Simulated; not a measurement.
**Y2Ti2O7: do the settings matter for the field gradients?**

This input was run with an electronic-structure code:

```yaml
crystal:
  lattice:
    - [0.0, 5.0493, 5.0493]
    - [5.0493, 0.0, 5.0493]
    - [5.0493, 5.0493, 0.0]
  atoms:
    - { symbol: "Y", position: [0.125, 0.125, 0.125] }
    - { symbol: "Y", position: [0.625, 0.125, 0.125] }
    - { symbol: "Y", position: [0.125, 0.125, 0.625] }
    - { symbol: "Y", position: [0.125, 0.625, 0.125] }
    - { symbol: Ti, position: [0.625, 0.625, 0.625] }
    - { symbol: Ti, position: [0.125, 0.625, 0.625] }
    - { symbol: Ti, position: [0.625, 0.625, 0.125] }
    - { symbol: Ti, position: [0.625, 0.125, 0.625] }
    - { symbol: O, position: [0.5447607267, 0.9552392733, 0.9552392733] }
    - { symbol: O, position: [0.7052392733, 0.2947607267, 0.7052392733] }
    - { symbol: O, position: [0.9552392733, 0.5447607267, 0.5447607267] }
    - { symbol: O, position: [0.2947607267, 0.7052392733, 0.2947607267] }
    - { symbol: O, position: [0.9552392733, 0.5447607267, 0.9552392733] }
    - { symbol: O, position: [0.7052392733, 0.7052392733, 0.2947607267] }
    - { symbol: O, position: [0.5447607267, 0.9552392733, 0.5447607267] }
    - { symbol: O, position: [0.2947607267, 0.2947607267, 0.7052392733] }
    - { symbol: O, position: [0.7052392733, 0.2947607267, 0.2947607267] }
    - { symbol: O, position: [0.9552392733, 0.9552392733, 0.5447607267] }
    - { symbol: O, position: [0.2947607267, 0.7052392733, 0.7052392733] }
    - { symbol: O, position: [0.5447607267, 0.5447607267, 0.9552392733] }
    - { symbol: O, position: [0.0, 0.0, 0.0] }
    - { symbol: O, position: [0.25, 0.25, 0.25] }
kpoints:
  mp_grid: { grid: [3, 3, 3] }
scf:
  occupations: { method: fermi_dirac, width: 0.02 }
  initial_density: { chi_scale: 0.3 }
hamiltonian:
  xc: pbe
  pseudopotentials: { kind: paw }
output:
  forces: true
  stress: true
  populations: true
  efg:
    quadrupole_moments_barn: { Ti: 0.247, O: -0.02558 }
    contact_densities: true
basis:
  ecutrho_ratio: 6
```

```sh
dft run input.yaml --threads 1 --pin off --max-ram 3072MiB --backend cpu --events-out ev --progress --plain --runs-dir out
```

It converged. Of its output the block on the nuclei alone is shown, without the SCF iterations, energies, forces and stress (one atom of each set):

```
--- PAW observables at the nuclei: V_zz in 10²¹ V/m², potentials from the cell's mean, atoms counted from 1 ---
  atom   1  Y  V_zz =   -12.978841   η = 0.0000   by run symmetry: allowed
            electrostatic potential = -5716.498762 V   contact ρ = 443889.020723 e/Å³
  atom   5  Ti V_zz =    +4.584580   η = 0.0000   by run symmetry: allowed   C_q = +27.3811 MHz
            electrostatic potential = -2528.792056 V   contact ρ = 56792.927363 e/Å³
  atom   9  O  V_zz =    +1.063389   η = 0.7572   by run symmetry: allowed   C_q = -0.6577 MHz
            electrostatic potential = -626.448748 V   contact ρ = 2157.111319 e/Å³
  atom  21  O  V_zz =    +0.000000   η = 0.0000   by run symmetry: forbidden   C_q = -0.0000 MHz
            electrostatic potential = -626.251253 V   contact ρ = 2156.564731 e/Å³
```

Question: Can these gradients be trusted, and how do they compare with a run on standard settings?

Answer: They agree with the standard run. Against the standard input the change is `basis.ecutrho_ratio`: not typed → 6; `scf.initial_density.chi_scale`: not typed → 0.3. A site carries the number of its first atom; V_zz in 10²¹ V/m².

```tsv
site	atom	V_zz standard	η standard	V_zz here	η here
Y	1	-12.98	0.00	-12.98	0.00
Ti	5	4.58	0.00	4.58	0.00
O9	9	1.06	0.76	1.06	0.76
```

All printed values agree. Sites without a gradient aren't listed.

On the reference run: Without spin–orbit coupling (the program notes it for Y) the gradients can shift by some per cent, and by up to a factor of two, as the program warns.

Timing: of two timed runs behind this (inputs of 22 atoms), the shorter took 9.4 s of wall time and the longer 15 s, on one thread of Intel Xeon 6975P-C (Granite Rapids). The hosts were shared, so the times are rough. The program was a development build.
